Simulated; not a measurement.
## SnS with Se replacing S: gradients before and after relaxing the atoms

Start: a supercell of SnS (rock salt type, Fm-3m) built from a structure deposited in the COD, with all atoms left at the host's positions.

```cif
data_Sn27SeS26
_symmetry_space_group_name_H-M 'Fm-3m'
_symmetry_Int_Tables_number 225
_cell_length_a 17.4000
_cell_length_b 17.4000
_cell_length_c 17.4000
_cell_angle_alpha 90.000
_cell_angle_beta 90.000
_cell_angle_gamma 90.000
loop_
_atom_site_label
_atom_site_type_symbol
_atom_site_symmetry_multiplicity
_atom_site_Wyckoff_symbol
_atom_site_fract_x
_atom_site_fract_y
_atom_site_fract_z
Sn1 Sn 32 f 0.1667 0.1667 0.1667
Sn3 Sn 24 e 0.5000 0.5000 0.1667
Sn5 Sn 48 i 0.5000 0.3333 0.3333
Sn14 Sn 4 b 0.5000 0.5000 0.5000
Se Se 4 a 0.0000 0.0000 0.0000
S29 S 48 h 0.1667 0.1667 0.0000
S32 S 32 f 0.3333 0.1667 0.1667
S42 S 24 e 0.5000 0.5000 0.3333
```

One atom of each set is listed; the run and its k-mesh use a cell of 54 atoms with edges of 12.30, 12.30, 12.30 Å.

Computed with an electronic-structure code: DFT, PBE, plane waves and PAW, scalar-relativistic, 420 eV cutoff, Γ-centred 2×2×2 k-points, Fermi–Dirac smearing 0.01 eV.

The largest force at the start is 0.35 eV/Å. Relaxing the ions at fixed cell moves them by 0.056 Å at most (atom 3, Sn) and 0.020 Å rms.

```json
{"site": "Sn1", "moved (Å)": "0.002", "first shell before": "6 S at 2.90 Å", "first shell after": "6 S at 2.90 Å", "V_zz before (10²¹ V/m²)": "-0.014", "η before": "0.00"}
{"site": "Sn3", "moved (Å)": "0.056", "first shell before": "5 S at 2.90 Å, 1 Se at 2.90 Å", "first shell after": "5 S at 2.87–2.91 Å, 1 Se at 2.96 Å", "V_zz before (10²¹ V/m²)": "-2.01", "η before": "0.00"}
{"site": "Sn5", "moved (Å)": "0.004", "first shell before": "6 S at 2.90 Å", "first shell after": "6 S at 2.89–2.90 Å", "V_zz before (10²¹ V/m²)": "0.036", "η before": "0.25"}
{"site": "Se", "moved (Å)": "0.000", "first shell before": "6 Sn at 2.90 Å", "first shell after": "6 Sn at 2.96 Å", "V_zz before (10²¹ V/m²)": "0.00", "η before": "–"}
{"site": "S29", "moved (Å)": "0.007", "first shell before": "6 Sn at 2.90 Å", "first shell after": "6 Sn at 2.89–2.91 Å", "V_zz before (10²¹ V/m²)": "0.047", "η before": "0.65"}
{"site": "S32", "moved (Å)": "0.001", "first shell before": "6 Sn at 2.90 Å", "first shell after": "6 Sn at 2.90 Å", "V_zz before (10²¹ V/m²)": "-0.004", "η before": "0.00"}
{"site": "S42", "moved (Å)": "0.022", "first shell before": "6 Sn at 2.90 Å", "first shell after": "6 Sn at 2.87–2.90 Å", "V_zz before (10²¹ V/m²)": "0.025", "η before": "0.00"}
```

Problem. How do the gradients change?

Solution. 

| site | V_zz after | η after | change of V_zz |
| --- | --- | --- | --- |
| Sn1 | 0.024 | 0.00 | +0.04 |
| Sn3 | -2.53 | 0.00 | -0.52 |
| Sn5 | -0.12 | 0.83 | – |
| Se | 0.00 | – | 0.00 |
| S29 | 0.41 | 0.72 | – |
| S32 | -0.035 | 0.00 | -0.03 |
| S42 | 0.36 | 0.00 | +0.34 |

The largest change of V_zz along a kept axis is on Sn3, from -2.01 to -2.53. In per cent, |V_zz| changes by +26 on Sn (all sites that start above 0.5). On S29, Sn5 the largest principal value lies along another axis in the second run, so the two V_zz can't be compared directly. Other sites without a gradient aren't listed.

The defect repeats with the cell of 54 atoms, so it feels its images: sites between two images don't show the values beside a lone defect, and zeros or small values of η there can come from the images' arrangement. Without spin–orbit coupling (the program notes it for Sn) the gradients can shift by some per cent, and by up to a factor of two, as the program warns. With a gap of 0.6 eV on this mesh, small gradients can still move by 0.1 × 10²¹ V/m² or more as the k-mesh gets denser.
Before: The neighbours have not yet relaxed around the defect (largest force 0.35 eV/Å), so a real crystal will differ.
After: The relaxation keeps the site symmetry m-3m of the start, so the impurity can't leave its site; a start off the site could end lower.

Time and hardware: of two timed runs behind this (inputs of 54 atoms), the shorter took 25 s of wall time and the longer 54 s, on 4 threads of Intel Xeon 6975P-C (Granite Rapids). Launch command: `dft run input.yaml --threads 4 --pin off --max-ram 8192MiB --backend cpu --events-out ev --progress --plain --runs-dir out`. The machines were shared with other jobs. The program was a development build.
